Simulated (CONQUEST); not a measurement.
The system is SrBrF.

```
Sr Br F
1.0
     4.22393    0.00000    0.00000
     0.00000    4.22393    0.00000
     0.00000    0.00000    7.38159
Sr Br F
2 2 2
Direct
  0.00000 0.50000 0.81510
  0.50000 0.00000 0.18490
  0.50000 0.00000 0.64895
  0.00000 0.50000 0.35105
  0.00000 0.00000 0.00000
  0.50000 0.50000 0.00000
```

The cell comes from a database or a generator and needn't be the stable form of this composition.

- Program: CONQUEST 1.3
- Task: single point
- Functional: PBEsol
- Potentials or basis: PseudoDojo NC PBEsol, DZP, grid cutoff 150 Ha
- k mesh: 6 × 6 × 4
- Occupations: fermi-dirac, width 0.05 eV
- Spin: no spin polarisation

On this cell: pressure -1.5 GPa; largest force 0.119 eV/Å; band gap on the k mesh 5.11 eV, direct.

The same run follows on a disturbed copy (atoms moved at random, drawn with an rms of 0.05 Å):

```
Sr Br F
1.0
     4.22393    0.00000    0.00000
     0.00000    4.22393    0.00000
     0.00000    0.00000    7.38159
Sr Br F
2 2 2
Direct
  0.00715 0.48738 0.81571
  0.48949 0.00118 0.18832
  0.49967 0.99617 0.64763
  0.99676 0.50283 0.35583
  0.99712 0.99887 0.00087
  0.50082 0.50522 0.99999
```

**Question.** What does the disturbed cell give?

**Answer.** The energy moves by +2.2 meV/atom; pressure -1.7 GPa; largest force 0.280 eV/Å; band gap on the k mesh 5.08 eV, direct.

Forces in eV/Å, atoms in the order of the input:
```
Sr  -0.145  0.206  0.121
Sr   0.152  0.005 -0.191
Br   0.028 -0.020 -0.036
Br  -0.021 -0.041 -0.019
F   -0.007 -0.048  0.057
F   -0.001 -0.116  0.068
```

Stress tensor (GPa, compression positive):
```
-1.65 -0.02  0.25
-0.02 -1.61 -0.24
 0.25 -0.24 -1.72
```

Caveats: the basis of atomic orbitals isn't converged, which shifts pressures, moduli and gaps.

A k mesh can miss the band edges.

Time and hardware: of two timed runs behind this (PBEsol single point), the shorter needed 1.7 min of wall time and the longer 2 min, on one thread of Intel Xeon 6975P-C (Granite Rapids). Launch command: `OMP_NUM_THREADS=1 Conquest`. The hosts were shared, so the times are rough.
